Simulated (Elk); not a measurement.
## Magneto-optics of GdTl3 (Pm-3m)

```xyz
4
Lattice="4.6900 0.0000 0.0000 0.0000 4.6900 0.0000 0.0000 0.0000 4.6900" Properties=species:S:1:pos:R:3 pbc="T T T"
Gd    0.0000    0.0000    0.0000
Tl    0.0000    2.3450    2.3450
Tl    2.3450    0.0000    2.3450
Tl    2.3450    2.3450    0.0000
```

The source of the geometry is a structure as deposited in COD; atoms and cell stay fixed.

Functional, mesh and filling: PBE, 6×6×6 k mesh, Fermi–Dirac smearing of 0.05 eV. Elk is version 11.2.3 with local patches, all-electron APW+lo. Site moments are integrated in spheres about the atoms. Seed fields start moments on Gd1↑.

Spin–orbit coupling is on, with moments along z. The ground state is converged again, to looser thresholds, on a 8×8×8 mesh, where the moments are read and the optical conductivity of independent particles is summed with a Lorentzian width of 0.4 eV and a Drude term of the same width. θ + iε = −σxy/(σxx √(1 + 4πiσxx/ω)) for light along z, polarised along x, and the spin magnetisation along +z, which has the majority spins' angular momentum along −z.

Site moments (μB): Gd1 6.88, Tl2 -0.01, Tl3 -0.01, Tl4 -0.01. Cell moment 6.93 μB. Orbital moments in the spheres (μB, signed like the spin moments): Gd1 +0.191, Tl2 +0.002, Tl3 +0.002, Tl4 +0.002.

Q: Where is the Kerr rotation largest under 7 eV, and what does the spectrum look like?

A: +0.19° at 2.2 eV.
```
ħω (eV)  rotation θ (°)  ellipticity ε (°)  Re σxx (10¹⁵ s⁻¹)  ω Im σxy (10³⁰ s⁻²)
   0.40          +0.005             +0.016               8.83               -0.012
   0.70          -0.054             +0.017               7.23               +0.074
   1.00          -0.059             -0.087               6.64               +0.103
   1.30          +0.014             -0.092               6.11               -0.023
   1.60          +0.015             -0.124               5.35               -0.050
   1.90          +0.128             -0.144               4.60               -0.229
   2.20          +0.189             -0.043               4.11               -0.264
   2.49          +0.155             +0.044               3.85               -0.185
   2.79          +0.096             +0.053               3.67               -0.106
   3.09          +0.092             +0.046               3.55               -0.104
   3.39          +0.078             +0.058               3.57               -0.090
   3.69          +0.086             +0.077               3.56               -0.102
   3.99          +0.018             +0.127               3.55               -0.013
   4.29          -0.078             +0.057               3.67               +0.118
   4.59          -0.047             -0.071               3.63               +0.058
   4.89          +0.086             -0.102               3.46               -0.168
   5.19          +0.135             +0.010               3.18               -0.194
   5.49          +0.099             +0.050               2.94               -0.110
   5.79          +0.060             +0.065               2.67               -0.037
   6.09          +0.035             +0.054               2.49               -0.008
   6.39          +0.014             +0.006               2.31               -0.011
   6.68          +0.098             -0.034               2.13               -0.128
   6.98          +0.138             +0.055               1.93               -0.097
```

Elk makes no search for lower states. An unnamed-code run of the same cell ends with similar spin moments, but no second code checked the orbital moments or the optical spectrum, which moves with the basis, the empty states and the mesh. Without U a semilocal functional puts the f levels too near the Fermi level, which can change moments and the order of magnetic states; site and cell moments are spin moments. With open f shells a run can end in a state that isn't the lowest. Elk adds the coupling by second variation, which makes splittings of heavy p states low. None of this fixes the real material's magnetic order: only patterns that fit the cell were computed, without spin fluctuations and on one mesh and smearing, with a functional that can overstate moments.

The Elk run behind this (4 atoms in its input) took 9.7 min (wall time) on 2 threads of Intel Xeon 6975P-C (Granite Rapids). Launch command: `OMP_NUM_THREADS=2 elk`. The host was shared, so the time is rough.
